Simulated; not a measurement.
## BiBr3 (C2/m), ideal shear of a crystal plane

Level of theory: DFT PBE+D3(BJ), scalar-relativistic, plane waves, PAW. The runs took a 420 eV cutoff, a Γ-centred 3×4×2 mesh and Gaussian smearing (0.05 eV). Spin–orbit coupling is left out, which matters for the heavy elements here. No spin polarisation. Energies are free energies at this smearing, counted from the undisturbed cell; pressure is positive in compression.

Reference structure (relaxed at this level; it needn't be the usual structure):

```
CELL_PARAMETERS angstrom
-3.57657 -6.19779 -0.00665
2.37476 0.00000 -6.43016
8.35494 -6.19779 6.45010
ATOMIC_POSITIONS crystal
Bi 0.25041 0.41680 0.91680
Bi 0.75041 0.91680 0.41680
Bi 0.24959 0.08320 0.58320
Bi 0.74959 0.58320 0.08320
Br 0.87836 0.85949 0.62164
Br 0.37836 0.35949 0.12164
Br 0.62164 0.64051 0.87836
Br 0.12164 0.14051 0.37836
Br 0.36912 0.03574 0.79200
Br 0.86912 0.53574 0.29200
Br 0.62256 0.29482 0.53856
Br 0.12256 0.79482 0.03856
Br 0.13088 0.46426 0.70800
Br 0.63088 0.96426 0.20800
Br 0.87744 0.20518 0.96144
Br 0.37744 0.70518 0.46144
```

The cut lies on the cell's a–b face, a (1 -1 0) plane (indices in the standard cell, whose axes needn't be the Cartesian ones shown) of area 48.32 Å², between layers 0.91 Å apart. Vector c is tilted by f times 1·a + 0·b (length 7.156 Å) with the atoms' Cartesian places fixed: one unrelaxed fault a cell. The traction is dγ/du, the slope of γ against the slip u in Å.

```csv
f,γ (mJ/m²),traction (GPa)
0.0000,0,0.0
0.1000,345,9.1
0.2000,1257,17.1
0.3000,2869,24.2
0.4000,4979,29.9
0.5000,6190,0.2
0.6000,5036,-29.5
0.7000,2892,-24.4
0.8000,1290,-17.1
0.9000,354,-9.5
```

Question: Read off the first barrier and the stress needed to climb it, and compare with Frenkel's sinusoid.

Answer: The first sampled maximum lies at f = 0.500, a slip of 3.58 Å, with γ ≈ 6190 mJ/m², which stands in for the unstable fault energy γ_us, and the steepest sampled slope before it is 29.9 GPa. A sinusoid γ = γ_us sin²(πu/λ) with its maximum there has λ = 7.16 Å and a largest slope πγ_us/λ = 27.2 GPa (1 mJ/m² per Å = 0.01 GPa). The stand-in is too high: the stress and forces give a traction of 43.6 GPa across the line at this point, so it is no saddle, and slip that bends off the line crosses lower.

Question: Is there a metastable fault on this line?

Answer: Apart from points where γ returns to about zero, no local minimum shows among the samples, so at this sampling the line offers no fault for a dislocation to split on; a fault can still lie off the line.

The cut is rigid; relaxing the faces lowers these energies and usually the stresses.

The gap closes along the scan, which can put kinks into the curve.

Cost: 10 runs of about 12 core-minutes in all, on Arm Neoverse V1 (shared hosts).